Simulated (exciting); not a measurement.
# CuPd (Skaergaardite) (Pm-3m) in exciting: settings compared

Aim: see how the results for CuPd (Skaergaardite) move with the level of theory and the settings. Levels: RPBE, PBEsol. Tasks: single point.

Program: exciting sodium. These are calculated values, not measurements. Logs are shortened: lines on timing, memory, paths and dates and some standing lists are left out, and cuts for length are marked.

## 1. The structure

Symmetry: Pm-3m, No. 221, cubic system. Conventional cell: a = 2.988 Å, b = 2.988 Å, c = 2.988 Å, α = 90.00°, β = 90.00°, γ = 90.00°. Pd (site symmetry m-3m) is surrounded by 8 Cu at 2.59 Å. Cu (site symmetry m-3m) is surrounded by 8 Pd at 2.59 Å.

## 2. Single point, RPBE

File input.xml:

```xml
<input>
  <title>CuPd</title>
  <structure speciespath="./" tshift="false">
    <crystal scale="1">
      <basevect>5.646501660382 0.000000000000 0.000000000000</basevect>
      <basevect>0.000000000000 5.646501660382 0.000000000000</basevect>
      <basevect>0.000000000000 0.000000000000 5.646501660382</basevect>
    </crystal>
    <species speciesfile="Pd.xml" rmt="2.3">
      <atom coord="0.500000000000 0.500000000000 0.500000000000"/>
    </species>
    <species speciesfile="Cu.xml" rmt="2">
      <atom coord="0.000000000000 0.000000000000 0.000000000000"/>
    </species>
  </structure>
  <groundstate do="fromscratch" ngridk="9 9 9" rgkmax="9" gmaxvr="14" lmaxapw="10" lmaxmat="10" lmaxvr="8" stype="Gaussian" swidth="0.00183747" nempty="18" ValenceRelativity="iora*" epsengy="1e-05" epspot="1e-05" maxscl="60" tforce="true" outputlevel="normal">
    <libxc exchange="XC_GGA_X_RPBE" correlation="XC_GGA_C_PBE"/>
  </groundstate>
</input>
```

Potentials or basis: all-electron LAPW+lo, shipped species files, valence relativity iora*.

On the command line:

```bash
$ OMP_NUM_THREADS=1 exciting_smp
```

INFO.OUT:

```text
================================================================================
EXCITING SODIUM started
[... 10 lines left out ...]

 Lattice vectors (cartesian) :
      5.6465016604      0.0000000000      0.0000000000
      0.0000000000      5.6465016604      0.0000000000
      0.0000000000      0.0000000000      5.6465016604

 Reciprocal lattice vectors (cartesian) :
      1.1127571876      0.0000000000      0.0000000000
      0.0000000000      1.1127571876      0.0000000000
      0.0000000000      0.0000000000      1.1127571876

 Unit cell volume                           :     180.0273051584
 Brillouin zone volume                      :       1.3778477283

 Species :    1 (Pd)
     parameters loaded from                 :    Pd.xml
     name                                   :    palladium
     nuclear charge                         :     -46.00000000
     electronic charge                      :      46.00000000
     atomic mass                            :  193991.79260000
     muffin-tin radius                      :       2.30000000
     # of radial points in muffin-tin       :     350

     atomic positions (lattice) :
       1 :   0.50000000  0.50000000  0.50000000

 Species :    2 (Cu)
     parameters loaded from                 :    Cu.xml
     name                                   :    copper
     nuclear charge                         :     -29.00000000
     electronic charge                      :      29.00000000
     atomic mass                            :  115837.27170000
     muffin-tin radius                      :       2.00000000
     # of radial points in muffin-tin       :     350

     atomic positions (lattice) :
       1 :   0.00000000  0.00000000  0.00000000

 Total number of atoms per unit cell        :       2

 Spin treatment                             :    spin-unpolarised

 Number of Bravais lattice symmetries       :      48
 Number of crystal symmetries               :      48

 k-point grid                               :       9    9    9
 Total number of k-points                   :      35
 k-point set is reduced with crystal symmetries

 R^MT_min * |G+k|_max (rgkmax)              :       9.00000000
 Species with R^MT_min                      :       2 (Cu)
 Maximum |G+k| for APW functions            :       4.50000000
 Maximum |G| for potential and density      :      14.00000000

 G-vector grid sizes                        :      27    27    27
 Total number of G-vectors                  :    8385

 Maximum angular momentum used for
     APW functions                          :      10
     computing H and O matrix elements      :      10
     potential and density                  :       8
     inner part of muffin-tin               :       2

 Total nuclear charge                       :     -75.00000000
 Total electronic charge                    :      75.00000000
 Total core charge                          :      40.00000000
 Total valence charge                       :      35.00000000

 Number of empty states                     :      18
 Total number of valence states             :      36

 Maximum Hamiltonian size                   :     313
 Maximum number of plane-waves              :     288
 Total number of local-orbitals             :      25

 Exchange-correlation type                  :     100
     libxc; exchange: Hammer, Hansen, and Norskov; correlation: Perdew, Burke & Ernzerhof (see libxc for references)

 Smearing scheme                            :    Gaussian
 Smearing width                             :       0.00183747

 Using multisecant Broyden potential mixing
[... 6 lines left out ...]
* Groundstate module started                                                   *
********************************************************************************
 Output level for this task is set to normal

++++++++++++++++++++++++++++++++++++++++++++++++++++++++++++++++++++++++++++++++
[... 5 lines left out ...]
+ SCF iteration number :    1                                                  +
++++++++++++++++++++++++++++++++++++++++++++++++++++++++++++++++++++++++++++++++
 Total energy                               :     -6677.47804775
 _______________________________________________________________
 Fermi energy                               :         0.38489242
 Kinetic energy                             :      6968.29293705
 Coulomb energy                             :    -13434.31648493
 Exchange energy                            :      -207.58948247
 Correlation energy                         :        -3.86501741

 DOS at Fermi energy (states/Ha/cell)       :       149.81135399

 Electron charges :
     core                                   :        40.00000000
     core leakage                           :         0.00153017
     valence                                :        35.00000000
     interstitial                           :         3.86725168
     charge in muffin-tin spheres :
                  atom     1    Pd          :        43.77814760
                  atom     2    Cu          :        27.35460072
     total charge in muffin-tins            :        71.13274832
     total charge                           :        75.00000000

++++++++++++++++++++++++++++++++++++++++++++++++++++++++++++++++++++++++++++++++
+ SCF iteration number :    2                                                  +
++++++++++++++++++++++++++++++++++++++++++++++++++++++++++++++++++++++++++++++++
 Total energy                               :     -6701.30733466
 _______________________________________________________________
 Fermi energy                               :         0.34090356
 Kinetic energy                             :      6955.56203163
 Coulomb energy                             :    -13444.64064351
 Exchange energy                            :      -208.36365494
 Correlation energy                         :        -3.86506784

 DOS at Fermi energy (states/Ha/cell)       :        60.21562821

 Electron charges :
     core                                   :        40.00000000
     core leakage                           :         0.00146382
     valence                                :        35.00000000
     interstitial                           :         3.38727048
     charge in muffin-tin spheres :
                  atom     1    Pd          :        44.37789593
                  atom     2    Cu          :        27.23483359
     total charge in muffin-tins            :        71.61272952
     total charge                           :        75.00000000
[... 528 lines left out ...]
++++++++++++++++++++++++++++++++++++++++++++++++++++++++++++++++++++++++++++++++
+ SCF iteration number :   21                                                  +
++++++++++++++++++++++++++++++++++++++++++++++++++++++++++++++++++++++++++++++++
 Total energy                               :     -6702.56372029
 _______________________________________________________________
 Fermi energy                               :         0.32661866
 Kinetic energy                             :      6954.34232032
 Coulomb energy                             :    -13444.55848010
 Exchange energy                            :      -208.48185661
 Correlation energy                         :        -3.86570390

 DOS at Fermi energy (states/Ha/cell)       :        54.07071105

 Electron charges :
     core                                   :        40.00000000
     core leakage                           :         0.00142767
     valence                                :        35.00000000
     interstitial                           :         3.31817009
     charge in muffin-tin spheres :
                  atom     1    Pd          :        44.33138548
                  atom     2    Cu          :        27.35044443
     total charge in muffin-tins            :        71.68182991
     total charge                           :        75.00000000

 RMS change in effective potential (target) :  0.422795E-09  ( 0.100000E-04)
 Absolute change in total energy   (target) :  0.948912E-06  ( 0.100000E-04)
 Charge distance                   (target) :  0.102861E-08  ( 0.100000E-04)
 Abs. change in max-nonIBS-force   (target) :   0.00000      ( 0.500000E-04)

++++++++++++++++++++++++++++++++++++++++++++++++++++++++++++++++++++++++++++++++
| Convergency criteria checked for the last 2 iterations                       +
| Convergence targets achieved. Performing final SCF iteration                 +
++++++++++++++++++++++++++++++++++++++++++++++++++++++++++++++++++++++++++++++++
 Total energy                               :     -6702.56372035
 _______________________________________________________________
 Fermi energy                               :         0.32661866
 Kinetic energy                             :      6954.34232030
 Coulomb energy                             :    -13444.55848013
 Exchange energy                            :      -208.48185661
 Correlation energy                         :        -3.86570390

 DOS at Fermi energy (states/Ha/cell)       :        54.07071051

 Electron charges :
     core                                   :        40.00000000
     core leakage                           :         0.00142767
     valence                                :        35.00000000
     interstitial                           :         3.31817009
     charge in muffin-tin spheres :
                  atom     1    Pd          :        44.33138548
                  atom     2    Cu          :        27.35044443
     total charge in muffin-tins            :        71.68182991
     total charge                           :        75.00000000

++++++++++++++++++++++++++++++++++++++++++++++++++++++++++++++++++++++++++++++++
+ Self-consistent loop stopped                                                 +
++++++++++++++++++++++++++++++++++++++++++++++++++++++++++++++++++++++++++++++++
 STATE.OUT is written

--------------------------------------------------------------------------------
- Writing atomic positions and forces                                          -
--------------------------------------------------------------------------------

 Atomic positions (lattice) :
 atom     1  Pd  :     0.50000000    0.50000000    0.50000000
 atom     2  Cu  :     0.00000000    0.00000000    0.00000000

 Total atomic forces including IBS (cartesian) :
 atom     1  Pd  :     0.00000000    0.00000000   -0.00000000
 atom     2  Cu  :    -0.00000000   -0.00000000    0.00000000

 Atomic force components including IBS (cartesian) :
 atom     1  Pd  :     0.00000000    0.00000000   -0.00000000   HF force
                 :     0.00000000    0.00000000    0.00000000   core correction
                 :     0.00000000   -0.00000000    0.00000000   IBS correction
 atom     2  Cu  :    -0.00000000    0.00000000    0.00000000   HF force
                 :    -0.00000000    0.00000000    0.00000000   core correction
                 :    -0.00000000    0.00000000    0.00000000   IBS correction

********************************************************************************
* Groundstate module stopped                                                   *
********************************************************************************

--------------------------------------------------------------------------------
- CAUTION! Warnings have been written in file WARNING.OUT !                    -
--------------------------------------------------------------------------------
================================================================================
| EXCITING SODIUM stopped                                                      =
================================================================================
```

It took 1.8 min on 1 thread of Arm Neoverse V2, shared host; peak memory 0.12 GiB.

What came out:

```
Free energy                                       : -182386.0527 eV
Band gap on the k mesh                            : none (metal or under the smearing width)
All electrons inside the program's atomic spheres : Pd 44.33; Cu 27.35 (radii Pd 2.3, Cu 2.0 bohr)
```

Caveat: the log's total energy holds no entropy term; the free energy is that total less TS from the occupations.

## 3. Single point, PBEsol

Edit input.xml of step 2 so:

```diff
@@ -15,5 +15,3 @@
   </structure>
-  <groundstate do="fromscratch" ngridk="9 9 9" rgkmax="9" gmaxvr="14" lmaxapw="10" lmaxmat="10" lmaxvr="8" stype="Gaussian" swidth="0.00183747" nempty="18" ValenceRelativity="iora*" epsengy="1e-05" epspot="1e-05" maxscl="60" tforce="true" outputlevel="normal">
-    <libxc exchange="XC_GGA_X_RPBE" correlation="XC_GGA_C_PBE"/>
-  </groundstate>
+  <groundstate do="fromscratch" ngridk="9 9 9" rgkmax="9" gmaxvr="14" lmaxapw="10" lmaxmat="10" lmaxvr="8" xctype="GGA_PBE_SOL" stype="Gaussian" swidth="0.00183747" nempty="18" ValenceRelativity="iora*" epsengy="1e-05" epspot="1e-05" maxscl="60" tforce="true" outputlevel="normal"/>
 </input>
```

Potentials or basis: all-electron LAPW+lo, shipped species files, valence relativity iora*.

On the command line:

```bash
$ OMP_NUM_THREADS=1 exciting_smp
```

INFO.OUT:

```text
================================================================================
EXCITING SODIUM started
[... 10 lines left out ...]

 Lattice vectors (cartesian) :
      5.6465016604      0.0000000000      0.0000000000
      0.0000000000      5.6465016604      0.0000000000
      0.0000000000      0.0000000000      5.6465016604

 Reciprocal lattice vectors (cartesian) :
      1.1127571876      0.0000000000      0.0000000000
      0.0000000000      1.1127571876      0.0000000000
      0.0000000000      0.0000000000      1.1127571876

 Unit cell volume                           :     180.0273051584
 Brillouin zone volume                      :       1.3778477283

 Species :    1 (Pd)
     parameters loaded from                 :    Pd.xml
     name                                   :    palladium
     nuclear charge                         :     -46.00000000
     electronic charge                      :      46.00000000
     atomic mass                            :  193991.79260000
     muffin-tin radius                      :       2.30000000
     # of radial points in muffin-tin       :     350

[... 582 lines left out ...]
     charge in muffin-tin spheres :
                  atom     1    Pd          :        44.30725667
                  atom     2    Cu          :        27.34532550
     total charge in muffin-tins            :        71.65258217
     total charge                           :        75.00000000

++++++++++++++++++++++++++++++++++++++++++++++++++++++++++++++++++++++++++++++++
+ Self-consistent loop stopped                                                 +
++++++++++++++++++++++++++++++++++++++++++++++++++++++++++++++++++++++++++++++++
 STATE.OUT is written

--------------------------------------------------------------------------------
- Writing atomic positions and forces                                          -
--------------------------------------------------------------------------------

 Atomic positions (lattice) :
 atom     1  Pd  :     0.50000000    0.50000000    0.50000000
 atom     2  Cu  :     0.00000000    0.00000000    0.00000000

 Total atomic forces including IBS (cartesian) :
 atom     1  Pd  :     0.00000000   -0.00000000    0.00000000
 atom     2  Cu  :     0.00000000    0.00000000    0.00000000

 Atomic force components including IBS (cartesian) :
 atom     1  Pd  :     0.00000000    0.00000000    0.00000000   HF force
                 :    -0.00000000   -0.00000000    0.00000000   core correction
                 :    -0.00000000    0.00000000   -0.00000000   IBS correction
 atom     2  Cu  :     0.00000000   -0.00000000    0.00000000   HF force
                 :     0.00000000    0.00000000   -0.00000000   core correction
                 :     0.00000000   -0.00000000    0.00000000   IBS correction

********************************************************************************
* Groundstate module stopped                                                   *
********************************************************************************

--------------------------------------------------------------------------------
- CAUTION! Warnings have been written in file WARNING.OUT !                    -
--------------------------------------------------------------------------------
================================================================================
| EXCITING SODIUM stopped                                                      =
================================================================================
```

WARNINGS.OUT:

```text
Inversion symmetry is present. Consider using input%groundstate%solver%type = "inversionsymmetry"
```

Wall time 89 s (1 thread of Arm Neoverse V2, shared host); peak memory 0.12 GiB.

What came out:

| Item | Value |
| --- | --- |
| Free energy | -182270.5187 eV |
| Band gap on the k mesh | none (metal or under the smearing width) |
| All electrons inside the program's atomic spheres | Pd 44.31; Cu 27.35 (radii Pd 2.3, Cu 2.0 bohr) |

Caveat: the log's total energy holds no entropy term; the free energy is that total less TS from the occupations.
